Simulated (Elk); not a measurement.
# Band table of LuN, speed of light × 1.3

```xyz
2
Lattice="0.0000 2.3830 2.3830 2.3830 0.0000 2.3830 2.3830 2.3830 0.0000" Properties=species:S:1:pos:R:3 pbc="T T T"
Lu    0.0000    0.0000    0.0000
N     2.3830    2.3830    2.3830
```

The cell is entry 9008670 of the Crystallography Open Database, unrelaxed.

All numbers are PBE results (scalar-relativistic) from Elk 11.2.3 (with local patches), with a Γ-centred 11×11×11 k mesh, Fermi–Dirac smearing of 0.054 eV, R·Kmax = 7.5, lmax = 8, sphere radii Lu 2.60, N 1.67 bohr, no spin polarisation. Methods: all-electron APW+lo with Dirac cores.

This run: speed of light scaled by 1.3.

The speed of light is scaled for the sake of the experiment; factors under 1 make relativity stronger than in nature.

Spin–orbit coupling is left out of the bands (the Dirac cores keep it), which matters for the heavy atoms. Elk's basis wasn't converged run by run.

Path points, in fractions of the reciprocal vectors: Γ (0.000, 0.000, 0.000), X (0.500, 0.000, 0.500), U (0.625, 0.250, 0.625), K (0.375, 0.375, 0.750), L (0.500, 0.500, 0.500), W (0.500, 0.250, 0.750). The distance column jumps between branches of the path. Levels in eV from the Fermi level; bands 2 to 21, counted from the lowest band of the run. The gap is zero.

```
# k(1/Å) point b2 b3 b4 b5 b6 b7 b8 b9 b10 b11 b12 b13 b14 b15 b16 b17 b18 b19 b20 b21
0.000 Γ -23.86 -23.86 -23.86 -13.64 -5.08 -5.08 -5.08 -5.01 -4.87 -4.87 -4.87 0.04 0.04 0.04 3.21 3.21 3.21 4.05 5.45 5.45
0.188 - -23.91 -23.87 -23.87 -13.52 -5.08 -5.07 -5.07 -5.01 -4.87 -4.87 -4.87 -0.67 -0.11 -0.11 2.96 3.59 3.59 4.36 5.53 6.19
0.377 - -24.04 -23.91 -23.91 -13.22 -5.08 -5.06 -5.06 -4.99 -4.89 -4.89 -4.89 -1.88 -0.37 -0.37 2.34 4.52 4.52 4.81 5.76 7.95
0.565 - -24.22 -23.97 -23.97 -12.91 -5.04 -5.04 -5.04 -4.98 -4.90 -4.90 -4.90 -2.79 -0.56 -0.56 1.61 5.36 5.73 5.73 6.13 9.73
0.753 - -24.38 -24.04 -24.04 -12.75 -5.02 -5.02 -4.96 -4.96 -4.92 -4.91 -4.91 -3.12 -0.64 -0.64 0.94 6.05 6.56 6.96 6.96 10.86
0.942 - -24.51 -24.10 -24.10 -12.79 -5.01 -5.01 -4.94 -4.93 -4.91 -4.91 -4.91 -2.85 -0.62 -0.62 0.41 6.84 7.00 7.97 7.97 11.09
1.130 - -24.59 -24.14 -24.14 -12.90 -5.01 -5.01 -4.95 -4.92 -4.91 -4.91 -4.91 -2.32 -0.56 -0.56 0.08 7.33 7.57 8.55 8.55 10.82
1.318 X -24.62 -24.15 -24.15 -12.96 -5.01 -5.01 -4.95 -4.91 -4.91 -4.91 -4.91 -2.05 -0.54 -0.54 -0.03 7.46 7.90 8.73 8.73 10.80
1.474 - -24.60 -24.18 -24.14 -12.90 -5.02 -5.01 -4.95 -4.91 -4.91 -4.91 -4.91 -2.06 -1.10 -0.69 0.55 7.74 8.07 8.31 8.60 11.26
1.629 - -24.56 -24.27 -24.12 -12.74 -5.02 -5.00 -4.95 -4.92 -4.91 -4.90 -4.90 -2.09 -1.88 -1.09 1.43 7.53 8.25 8.42 8.51 11.30
1.784 U -24.49 -24.38 -24.08 -12.52 -5.02 -4.97 -4.95 -4.93 -4.91 -4.90 -4.89 -2.64 -2.11 -1.56 2.51 6.73 7.71 8.55 9.53 11.64
2.592 K -24.49 -24.38 -24.08 -12.52 -5.02 -4.97 -4.95 -4.93 -4.91 -4.90 -4.89 -2.64 -2.11 -1.56 2.51 6.73 7.71 8.55 9.53 11.64
2.767 - -24.49 -24.39 -24.02 -12.28 -5.02 -4.95 -4.94 -4.94 -4.91 -4.89 -4.88 -3.35 -2.09 -2.03 3.94 5.89 6.95 8.24 10.64 12.41
2.941 - -24.55 -24.28 -23.97 -12.15 -5.02 -4.96 -4.94 -4.93 -4.92 -4.89 -4.88 -3.74 -2.31 -1.98 5.14 5.37 6.13 7.68 11.23 11.77
3.116 - -24.53 -24.16 -23.92 -12.21 -5.03 -4.98 -4.94 -4.94 -4.93 -4.92 -4.88 -3.68 -2.32 -1.75 4.50 5.34 6.22 7.16 9.95 10.92
3.291 - -24.42 -24.06 -23.89 -12.47 -5.07 -5.01 -4.97 -4.96 -4.93 -4.91 -4.88 -3.21 -2.06 -1.39 3.98 4.62 6.00 6.49 8.65 9.88
3.466 - -24.25 -23.97 -23.87 -12.86 -5.09 -5.03 -5.01 -4.98 -4.91 -4.90 -4.88 -2.42 -1.57 -0.94 3.59 4.02 5.30 5.54 7.59 8.48
3.640 - -24.06 -23.91 -23.86 -13.24 -5.09 -5.06 -5.05 -5.00 -4.89 -4.88 -4.87 -1.43 -0.91 -0.46 3.34 3.58 4.25 5.01 6.47 7.06
3.815 - -23.92 -23.87 -23.86 -13.53 -5.08 -5.07 -5.07 -5.01 -4.88 -4.87 -4.87 -0.46 -0.26 -0.10 3.24 3.30 3.51 4.40 5.68 5.92
3.990 Γ -23.86 -23.86 -23.86 -13.64 -5.08 -5.08 -5.08 -5.01 -4.87 -4.87 -4.87 0.04 0.04 0.04 3.21 3.21 3.21 4.05 5.45 5.45
4.180 - -23.93 -23.86 -23.86 -13.51 -5.08 -5.07 -5.07 -5.01 -4.88 -4.88 -4.87 -0.49 -0.25 -0.25 3.29 3.41 3.41 4.51 5.85 5.85
4.371 - -24.12 -23.88 -23.88 -13.17 -5.10 -5.05 -5.05 -4.99 -4.89 -4.89 -4.87 -1.57 -0.88 -0.88 3.46 3.95 3.95 5.56 6.87 6.87
4.561 - -24.36 -23.90 -23.90 -12.70 -5.10 -5.01 -5.01 -4.98 -4.91 -4.91 -4.87 -2.71 -1.56 -1.56 3.83 4.74 4.74 6.66 8.18 8.18
4.751 - -24.59 -23.92 -23.92 -12.21 -5.09 -4.97 -4.97 -4.96 -4.93 -4.93 -4.87 -3.69 -2.13 -2.13 4.47 5.67 5.67 7.41 9.52 9.52
4.941 - -24.76 -23.93 -23.93 -11.84 -5.03 -4.95 -4.95 -4.95 -4.90 -4.90 -4.87 -4.42 -2.51 -2.51 5.34 6.52 6.52 7.40 10.69 10.69
5.132 L -24.81 -23.94 -23.94 -11.70 -4.96 -4.96 -4.95 -4.89 -4.89 -4.87 -4.85 -4.83 -2.64 -2.64 6.04 6.88 6.88 6.96 11.27 11.27
5.287 - -24.80 -23.97 -23.95 -11.76 -4.98 -4.96 -4.95 -4.89 -4.89 -4.87 -4.85 -4.67 -2.58 -2.58 5.94 6.04 6.91 7.87 11.19 11.20
5.443 - -24.74 -24.05 -23.97 -11.91 -5.00 -4.96 -4.95 -4.90 -4.89 -4.89 -4.86 -4.31 -2.44 -2.42 5.31 5.60 7.09 8.62 10.95 11.21
5.598 - -24.66 -24.17 -24.02 -12.11 -5.02 -4.96 -4.94 -4.92 -4.90 -4.90 -4.87 -3.80 -2.28 -2.20 4.78 5.11 7.48 8.79 10.52 11.80
5.753 - -24.55 -24.28 -24.08 -12.30 -5.02 -4.96 -4.94 -4.93 -4.91 -4.90 -4.87 -3.23 -2.14 -2.02 4.44 4.65 8.00 8.53 10.00 12.74
5.909 - -24.45 -24.36 -24.16 -12.43 -5.03 -4.96 -4.96 -4.92 -4.91 -4.91 -4.87 -2.73 -2.04 -1.97 4.28 4.34 8.24 8.51 9.58 12.66
6.064 W -24.39 -24.39 -24.20 -12.48 -5.03 -4.96 -4.96 -4.92 -4.92 -4.91 -4.87 -2.48 -2.02 -2.02 4.23 4.23 8.12 8.74 9.42 12.64
6.229 - -24.48 -24.30 -24.20 -12.56 -5.03 -4.98 -4.95 -4.92 -4.91 -4.91 -4.88 -2.23 -2.08 -1.83 2.90 5.62 8.04 8.74 9.38 12.13
6.394 - -24.55 -24.22 -24.18 -12.73 -5.02 -5.00 -4.95 -4.91 -4.91 -4.91 -4.89 -2.09 -1.59 -1.50 1.69 6.97 7.87 8.73 8.97 11.43
6.558 - -24.60 -24.17 -24.16 -12.90 -5.02 -5.01 -4.95 -4.91 -4.91 -4.91 -4.91 -2.06 -1.02 -0.87 0.64 7.67 8.14 8.18 8.73 11.27
6.723 X -24.62 -24.15 -24.15 -12.96 -5.01 -5.01 -4.95 -4.91 -4.91 -4.91 -4.91 -2.05 -0.54 -0.54 -0.03 7.46 7.90 8.73 8.73 10.80
```

Time and hardware: the Elk run behind this (2 atoms in its input) took 34 s on one thread of Arm Neoverse V1. The command was `OMP_NUM_THREADS=1 elk`. The host was shared with other jobs, which can slow a run.
